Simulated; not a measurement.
Li2SO5H2 (P2_1) from a database structure at its r2SCAN geometry, run at 2 levels of theory. No spin polarisation and no zero-point or thermal motion.

The r2SCAN input:
```yaml
crystal:
  lattice:
    - [5.4558887903, 0.0, 0.0017786907]
    - [0.0, 4.8200005309, 0.0]
    - [-2.386413691, 0.0, 7.7757965559]
  atoms:
    - { symbol: Li, position: [0.4406987601, 0.0078397019, 0.604739845] }
    - { symbol: Li, position: [0.3041241892, 0.4979731833, 0.9932799746] }
    - { symbol: Li, position: [0.5593012399, 0.5078397019, 0.395260155] }
    - { symbol: Li, position: [0.6958758108, -0.0020268167, 0.0067200254] }
    - { symbol: H, position: [0.0070709491, 0.3735734124, 0.4513852428] }
    - { symbol: H, position: [0.9717347316, 0.616021209, 0.3149478067] }
    - { symbol: H, position: [0.9929290509, 0.8735734124, 0.5486147572] }
    - { symbol: H, position: [0.0282652684, 0.116021209, 0.6850521933] }
    - { symbol: S, position: [0.7088971061, 0.4954964932, 0.7918659073] }
    - { symbol: S, position: [0.2911028939, 0.9954964932, 0.2081340927] }
    - { symbol: O, position: [0.5646229776, 0.383739968, 0.6209062688] }
    - { symbol: O, position: [0.4353770224, 0.883739968, 0.3790937312] }
    - { symbol: O, position: [0.0862085196, 0.0437607465, 0.5912159747] }
    - { symbol: O, position: [0.3974755086, 0.8744680558, 0.075788175] }
    - { symbol: O, position: [0.676332153, 0.8011681633, 0.7899493505] }
    - { symbol: O, position: [0.323667847, 0.3011681633, 0.2100506495] }
    - { symbol: O, position: [0.6025244914, 0.3744680558, 0.924211825] }
    - { symbol: O, position: [0.9137914804, 0.5437607465, 0.4087840253] }
    - { symbol: O, position: [0.9810792639, 0.4207580667, 0.8288347057] }
    - { symbol: O, position: [0.0189207361, 0.9207580667, 0.1711652943] }
kpoints:
  mp_grid: { grid: [6, 6, 4] }
  band_path:
    path:
      - [0.0, 0.0, 0.0]
      - [0.0, 0.5, 0.0]
      - [0.0, 0.5, 0.5]
      - [0.0, 0.0, 0.5]
      - [-0.5, 0.0, 0.5]
      - [-0.5, 0.5, 0.5]
      - [-0.5, 0.5, 0.0]
      - [-0.5, 0.0, 0.0]
      - [0.0, -0.005208, 0.0]
    npoints: 1
hamiltonian:
  xc: r2scan
scf:
  occupations: { method: fixed }
  n_extra_bands: 9
output:
  forces: true
  stress: true
  eigenvalues: true
  write_density: true
  write_potential: true
  elf: true
  volumetric_format: npy
```

Main results, then, where recorded, the levels near the gap in eV from the Fermi energy (columns number the bands from 0), one row a point of the path (Γ, Z, D, B, A, E, C₂, Y₂, Γ–Z (0.01)):
```
Crystal: 20 atoms, lattice volume = 204.504 Å³
Symmetry: 2 space group operations
Space group: P21 (ITA 4)
```
```
Basis set: ecut = 500 eV, 5179 PW (Γ)
Bands: 53, of which v1, the nominal top of the filled ones, is band 44 counted from 1 (43 counted from 0)
k-points: 56 of 144 (time reversal used)
Free energy (F): -8390.704542 eV
Fermi energy:    0.786941 eV
--- Forces (eV/Å), atoms counted from 1 ---
  atom   1  Li      0.00038    -0.00018    -0.00019
  atom   2  Li      0.00008    -0.00023      0.00009
  atom   3  Li    -0.00038    -0.00018      0.00019
  atom   4  Li    -0.00008    -0.00023    -0.00009
  atom   5  H       0.00013      0.00057    -0.00018
  atom   6  H     -0.00200    -0.00150      0.00291
  atom   7  H     -0.00013      0.00057      0.00018
  atom   8  H       0.00200    -0.00150    -0.00291
  atom   9  S     -0.00484    -0.00219    -0.00054
  atom  10  S       0.00484    -0.00219      0.00054
  atom  11  O       0.00073      0.00207      0.00360
  atom  12  O     -0.00073      0.00207    -0.00360
  atom  13  O     -0.00254      0.00103      0.00281
  atom  14  O     -0.00445      0.00238      0.00366
  atom  15  O     -0.00070    -0.00142    -0.00009
  atom  16  O       0.00070    -0.00142      0.00009
  atom  17  O       0.00445      0.00238    -0.00366
  atom  18  O       0.00254      0.00103    -0.00281
  atom  19  O       0.00106    -0.00057      0.00060
  atom  20  O     -0.00106    -0.00057    -0.00060
--- Stress (GPa, compression-positive) ---
        0.013742       0.000000       0.006983
        0.000000       0.010766       0.000000
        0.006923       0.000000       0.002065
  P = ⅓ Tr σ = 0.0089 GPa (0.089 kbar)
```
```tsv
band_41	band_42	band_43	band_44	band_45	band_46
-0.242	-0.104	0.000	6.482	8.702	9.716
-0.171	-0.018	-0.018	8.392	8.392	9.463
-0.171	-0.027	-0.027	8.884	8.884	9.014
-0.253	-0.103	-0.052	7.175	7.600	9.855
-0.170	-0.093	-0.036	7.987	8.418	9.174
-0.150	-0.077	-0.077	8.885	8.885	9.479
-0.167	-0.064	-0.064	8.977	8.977	9.309
-0.193	-0.134	-0.100	7.774	8.785	9.148
-0.242	-0.104	0.000	6.483	8.702	9.716
```

With r2SCAN the gap is 6.48 eV and direct, at Γ.

HSE06. Against the first input these blocks differ (the band path and keys that only write files left aside):
```yaml
kpoints:
  mp_grid: { grid: [4, 4, 2] }
hamiltonian:
  xc: hse06
```

```
Basis set: ecut = 420 eV, 3973 PW (Γ)
Bands: 53, of which v1, the nominal top of the filled ones, is band 44 counted from 1 (43 counted from 0)
k-points: 18 of 32 (time reversal used)
Exchange kernel: α = 0.2500, screened, ω = 0.2079 Å⁻¹, Wigner–Seitz truncation, v(0) = 1042.3226 eV·Å³, q-mesh 4×4×2
hybrid outer 1: dexx = +3.386e-2 eV, tail = 7.43e-5 eV
hybrid outer 2: dexx = +1.288e-6 eV, tail = 2.22e-8 eV, Δε = 9.87e-4 eV, ΔF = 1.97e-2 eV/Å
hybrid outer 3: dexx = +8.476e-10 eV, tail = 7.62e-10 eV, Δε = 4.14e-5 eV, ΔF = 2.27e-4 eV/Å
Free energy (F): -8368.552859 eV
Fermi energy:    -0.071346 eV
--- Forces (eV/Å), atoms counted from 1 ---
  atom   1  Li    -0.01188      0.00766    -0.00140
  atom   2  Li    -0.00330      0.00473      0.00062
  atom   3  Li      0.01188      0.00766      0.00140
  atom   4  Li      0.00330      0.00473    -0.00062
  atom   5  H     -0.07952      0.11881    -0.03807
  atom   6  H     -0.09784    -0.03751      0.09935
  atom   7  H       0.07952      0.11881      0.03807
  atom   8  H       0.09784    -0.03751    -0.09935
  atom   9  S     -0.00557    -0.00412      0.01205
  atom  10  S       0.00557    -0.00412    -0.01205
  atom  11  O       0.10209      0.14708      0.37033
  atom  12  O     -0.10209      0.14708    -0.37033
  atom  13  O     -0.13030    -0.06663      0.05255
  atom  14  O     -0.25018      0.15727      0.28653
  atom  15  O       0.01919    -0.41789      0.00459
  atom  16  O     -0.01919    -0.41789    -0.00459
  atom  17  O       0.25018      0.15727    -0.28653
  atom  18  O       0.13030    -0.06663    -0.05255
  atom  19  O     -0.39313      0.09060    -0.08354
  atom  20  O       0.39313      0.09060      0.08354
--- Stress (GPa, compression-positive) ---
       -0.588497       0.000000      -0.015939
        0.000000      -0.658027       0.000000
       -0.015952       0.000000      -0.557487
  P = ⅓ Tr σ = -0.6013 GPa (-6.013 kbar)
```
```tsv
band_41	band_42	band_43	band_44	band_45	band_46
-0.246	-0.109	0.000	7.701	9.929	10.991
-0.175	-0.017	-0.017	9.623	9.623	10.708
-0.176	-0.026	-0.026	10.120	10.120	10.252
-0.259	-0.109	-0.055	8.400	8.823	11.110
-0.172	-0.098	-0.038	9.215	9.653	10.409
-0.154	-0.076	-0.076	10.094	10.094	10.738
-0.172	-0.063	-0.063	10.188	10.188	10.543
-0.194	-0.136	-0.107	8.996	10.051	10.354
-0.246	-0.109	0.000	7.701	9.929	10.992
```

With HSE06 the gap is 7.70 eV and direct, at Γ. With the atoms held, the mean pressure is -0.6 GPa (compression positive). (The program warns that its thresholds are loose for a hybrid's stress.)

Small level splittings and stresses of the hybrids carry the error of their coarser meshes.

Totals of different functionals can't be compared.

Run times: 5 timed runs behind this (inputs of 20 atoms) took 8 to 72 s of wall time each (median 26 s), on one NVIDIA H100 GPU, with 2 threads of AMD EPYC 7R13 (Zen 3). Of these: r2SCAN single point, 20 s; r2SCAN relaxation, 26 s; HSE06 single point, 72 s. Each time covers all that its run computed. The hosts were shared, and the program was a development build.
